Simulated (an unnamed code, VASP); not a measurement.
## SnS in VASP and in the unnamed code

INCAR

```
  PREC = Accurate
  ENCUT = 520
  EDIFF = 1E-7
  ISMEAR = 0
  SIGMA = 0.1
  LREAL = F
  LASPH = T
  NELM = 80
  ALGO = Fast
  ISIF = 2
  LWAVE = F
  LCHARG = F
  GGA = PE
  IVDW = 12
  NBANDS = 17
```

Contents of KPOINTS:

```
Automatic mesh
0
Gamma
  6 6 6
```

POSCAR

```
SnS
1.0
    0.0000000000      2.9000000000      2.9000000000
    2.9000000000      0.0000000000      2.9000000000
    2.9000000000      2.9000000000      0.0000000000
Sn S
1 1
Direct
    0.5000000000      0.5000000000      0.5000000000
    0.0000000000      0.0000000000      0.0000000000
```

Input for the unnamed code:

```yaml
crystal:
  lattice:
    - [0.0, 2.9, 2.9]
    - [2.9, 0.0, 2.9]
    - [2.9, 2.9, 0.0]
  atoms:
    - { symbol: Sn, position: [0.5, 0.5, 0.5] }
    - { symbol: S, position: [0.0, 0.0, 0.0] }
basis:
  ecutwfc: 420
kpoints:
  mp_grid: { grid: [6, 6, 6] }
hamiltonian:
  xc: pbe
  dispersion: d3bj
scf:
  occupations: { method: gaussian, width: 0.1 }
output:
  forces: true
  stress: true
  eigenvalues: true
```

Measurements of this composition are mostly on another form, of space group No. 62.

Alike in both runs: task single point; functional PBE; dispersion D3(BJ); k mesh 6 × 6 × 6; occupations gaussian, width 0.1 eV; no spin polarisation.

|  | VASP | unnamed code |
| --- | --- | --- |
| version | VASP 6.6.1 | unnamed code |
| potentials or method | VASP PAW PBE potentials, release 64 (Sn_d, S) | scalar-relativistic, plane waves, PAW |
| plane-wave cutoff (eV) | 520 | 420 |
| valence electrons in the cell | 20 | 20 |

```csv
,VASP,unnamed code,unnamed code less VASP
gap on the k mesh at the Fermi level (eV),0.63,0.63,+0.002
least direct gap on the mesh (eV),0.63,0.63,+0.002
pressure (GPa),-1.4,-1.3,+0.05
```

The functional is the same, so the differences come from potentials, cutoffs and numerics.

Caveats: spin-orbit coupling is left out, which moves the levels of the heavy elements. A k mesh can miss the band edges.

How long it took:

- unnamed code: 0.92 s of wall time on 1 thread of an Arm Neoverse V1, started by `dft run input.yaml --threads 1 --pin off --max-ram 2560MiB --backend cpu --events-out ev --progress --plain --runs-dir out`.

Each time is that of a single run on a shared host, so it is rough. A time includes anything else that the run computed. The unnamed code was a development build. These times show the scale of the cost.
